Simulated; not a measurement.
# Ba₃In₂Br₂O₅: reading a single point

```
Ba In Br O
1.0
     0.00000    4.29882    0.00000
     4.29882    0.00000    0.00000
     2.14941    2.14941  -13.06195
Ba In Br O
3 2 2 5
Direct
  0.50000 0.50000 0.00000
  0.34480 0.34480 0.31040
  0.65520 0.65520 0.68960
  0.07940 0.07940 0.84120
  0.92060 0.92060 0.15880
  0.20480 0.20480 0.59040
  0.79520 0.79520 0.40960
  0.58960 0.08960 0.82080
  0.08960 0.58960 0.82080
  0.41040 0.91040 0.17920
  0.91040 0.41040 0.17920
  0.00000 0.00000 0.00000
```

The numbers come from plane-wave PAW DFT: PBE, no spin polarisation, 420 eV, 6×6×6 Γ-centred k points, gaussian occupations (width 0.0378 eV). Nothing was relaxed.

Q: What does the stress say?

A: The pressure is 1.0 GPa (compression positive), so with the atoms held at these fractions the cell would first expand.

Q: What do density and ELF say about some of the short contacts?

A: In–O at 2.07 Å: least valence density 0.60 e/Å³ and ELF 0.16 there. Ba–O at 2.75 Å: least valence density 0.21 e/Å³ and ELF 0.12 there, a closed-shell (ionic or weak) contact. Br–In at 3.28 Å: least valence density 0.11 e/Å³ and ELF 0.13 there, a closed-shell (ionic or weak) contact. These are pseudo-fields; inside the PAW spheres they differ from the all-electron ones.

Q: What is the band gap?

A: The gap is 1.40 eV, indirect (the least direct gap found is 1.97 eV).

Q: Where is the largest force?

A: The largest is on Ba2 (and as large on other atoms): 0.28 eV/Å, components (0.00, 0.00, 0.28). It makes 51° with the line to a nearest neighbour, O10 at 2.75 Å.

Origin: a database entry at a rescaled volume.

Timing: the run behind this (12 atoms in its input) took 1.7 min of wall time on one thread (processor not recorded). The program was a development build.
